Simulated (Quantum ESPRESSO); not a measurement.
**YbAl3 under changes of volume**

One of the cells (19.767 Å³/atom); the others are scaled copies at fixed shape and fractional positions:

```
Yb Al
1.0
     4.29210    0.00000    0.00000
     0.00000    4.29210    0.00000
     0.00000    0.00000    4.29210
Yb Al
1 3
Direct
  0.00000 0.00000 0.00000
  0.50000 0.00000 0.50000
  0.50000 0.50000 0.00000
  0.00000 0.50000 0.50000
```

The cell comes from a database or a generator and needn't be the stable form of this composition.

| Quantity | Value |
| --- | --- |
| Program | Quantum ESPRESSO 7.5 |
| Functional | PBEsol |
| Potentials or basis | SSSP 1.3 efficiency PBE |
| Cutoff | 748 eV |
| Density cutoff | 5987 eV |
| k mesh | 6 × 6 × 6 |
| Occupations | fermi-dirac, width 0.05 eV |
| Spin | collinear spin, ferromagnetic start |
| Starting moments | [1.0, 0.0, 0.0, 0.0] μB |

```csv
volume (Å³/atom),energy over the lowest point (meV/atom),pressure (GPa)
18.581,0.00,-1.4
18.977,5.31,-2.8
19.372,13.95,-4.1
19.767,?,?
20.163,39.81,-6.3
20.558,56.40,-7.2
20.953,75.07,-8.0
```

What does the run at 19.767 Å³/atom give?

Energy over the lowest point 25.56 meV/atom; pressure -5.3 GPa.

Worked out: A Birch-Murnaghan fit of order 3 (a polynomial in V^(-2/3)) to the other rows has its minimum at 18.23 Å³/atom, just outside them, with B0 = V·E''(V) = 78 GPa and B' = 4.4. It gives 25.54 meV/atom at 19.767 Å³/atom, against the run's 25.56, and -dE/dV = -5.3 GPa, against -5.3.

Energies are extrapolated to zero smearing.

Caveats: the potentials were made for another functional, which shifts forces and pressure; without U or exact exchange the f levels are misplaced, which can close gaps and shift moments and volumes.

Run times: 7 timed runs behind this (PBEsol single point; inputs of 4 atoms) needed 1.7 to 2.8 min of wall time each (median 2.2 min), on 2 MPI ranks of Arm Neoverse V2. Launch command: `OMP_NUM_THREADS=1 mpirun -n 2 pw.x -nk 2 -in pw.in > pw.out`. The hosts were shared, so the times are rough.
